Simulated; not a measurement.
## CuPt: convergence with scf exx energy threshold

Input of the first run (scf exx energy threshold 0.01); the others differ in this setting and in those tied to it:

input.yaml

```yaml
crystal:
  lattice:
    - [1.3622969706, 0.7865225227, 4.24445499]
    - [-1.3622969706, 0.7865225227, 4.24445499]
    - [0.0, -1.5730450454, 4.24445499]
  atoms:
    - { symbol: Pt, position: [0.5, 0.5, 0.5] }
    - { symbol: Cu, position: [0.0, 0.0, 0.0] }
hamiltonian:
  xc: hse06
  pseudopotentials: { kind: paw }
kpoints:
  mp_grid: { grid: [6, 6, 6] }
scf:
  occupations: { method: fermi_dirac, width: 0.05 }
  exx: { energy_threshold: 0.01 }
output:
  forces: true
  stress: true
  eigenvalues: true
```

Potentials or basis: built-in PAW.

Launch:

```bash
$ dft run input.yaml --threads 2 --pin off --max-ram 5632MiB --backend cpu --events-out ev --progress --plain --runs-dir out
```

The cell comes from a database or a generator and needn't be the stable form of this composition.

Hardware: 2 threads of Arm Neoverse V2 (shared host).

| scf exx energy threshold | energy less the tightest run, at zero smearing (meV/atom) | SCF cycles | CPU time (s) | peak memory (GiB) |
| --- | --- | --- | --- | --- |
| 0.01 | 0.00 | 21 | 45 | 1.2 |
| 0.001 | 0.00 | 21 | 45 | 1.2 |
| 0.0001 | 0.00 | 21 | 45 | 1.2 |
| 1e-05 | 0.00 | 23 | 46 | 1.2 |
| 1e-06 | 0.00 | 26 | 50 | 1.2 |
| 1e-07 | 0.00 | 27 | 50 | 1.2 |

Against the tightest run, the energy stays within 1 meV/atom from 0.01 on. The tightest run that finished is the yardstick and may itself not be fully converged.

Caveat, for the tightest run too: the k mesh is coarse (spacing up to 0.45 Å⁻¹), so the values aren't converged, least of all with exact exchange. Spin-orbit coupling is left out, which matters for the levels of Pt.
